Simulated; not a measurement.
AlAs (started from an entry of an open crystallographic database), relaxed with r2SCAN. It is cubic, F-43m (No. 216); a = 5.678 Å in the conventional setting, 22.88 Å³ an atom. Around Al lie 4 As at 2.46 Å; around As lie 4 Al at 2.46 Å.

The axes x, y and z are those of this cell:
```
CELL_PARAMETERS angstrom
0.00000 2.83893 2.83893
2.83893 0.00000 2.83893
2.83893 2.83893 0.00000
ATOMIC_POSITIONS crystal
Al 0.00000 0.00000 0.00000
As 0.25000 0.25000 0.25000
```

Unstrained: With PBE the valence top lies at Γ and the conduction bottom at X, 1.460 eV higher; the smallest vertical gap, at Γ, is 1.983 eV. r2SCAN gives an indirect gap of 1.815 eV, from Γ to X; the least direct gap is 2.631 eV at Γ. The HSE06 gap is indirect, 2.093 eV (Γ to X), below the direct gap of 2.875 eV at Γ. Meshes: PBE 8×8×8, r2SCAN 8×8×8, HSE06 6×6×6. Strains are changes of length per length. After each strain the atoms were relaxed again with r2SCAN within the symmetry that the strain leaves, so tilts or polar shifts that break it weren't tested; points keep the names that they have in the unstrained zone. The values are computed, spin-unpolarised, and not measurements.

(1) Apply uniaxial +5.01 % along y, other directions held. How far does the gap move, against the unstrained cell?

(2) Apply uniaxial -3.57 % along z, other directions held. How far does the gap move, against the unstrained cell?

Results:

(1) PBE: the gap goes from 1.460 to 1.382 eV (-0.078 eV); with r2SCAN the top three valence levels at Γ, degenerate before, become 2+1 from the top over 265 meV. r2SCAN: the gap goes from 1.815 to 1.717 eV (-0.098 eV). HSE06: the gap goes from 2.093 to 2.002 eV (-0.091 eV). The r2SCAN energy rises by 20.3 meV an atom.

(2) PBE: the gap goes from 1.460 to 1.167 eV (-0.293 eV); with r2SCAN the top three valence levels at Γ, degenerate before, become 1+2 from the top over 178 meV. r2SCAN: the gap goes from 1.815 to 1.516 eV (-0.299 eV). HSE06: the gap goes from 2.093 to 1.790 eV (-0.303 eV). The r2SCAN energy rises by 10.8 meV an atom.

The runs are scalar-relativistic, without spin-orbit coupling.

The meshes of the hybrids are coarse, so their gaps aren't converged to the digits shown.

The splittings at Γ are without spin-orbit coupling, which regroups them where it is of like size or larger.

Wall times with 2 atoms in the input: PBE single point (3 runs), 0.93 to 1.4 s each; r2SCAN single point (3 runs), 1.9 to 3.2 s each; HSE06 single point (3 runs), 29 to 33 s each. They ran on 4 threads of Arm Neoverse V1. Launch command: `dft run input.yaml --threads 4 --pin off --max-ram 5529MiB --backend cpu --events-out ev --progress --plain --runs-dir out`. This isn't a like-for-like benchmark. The hosts were shared with other jobs. The program was a development build.
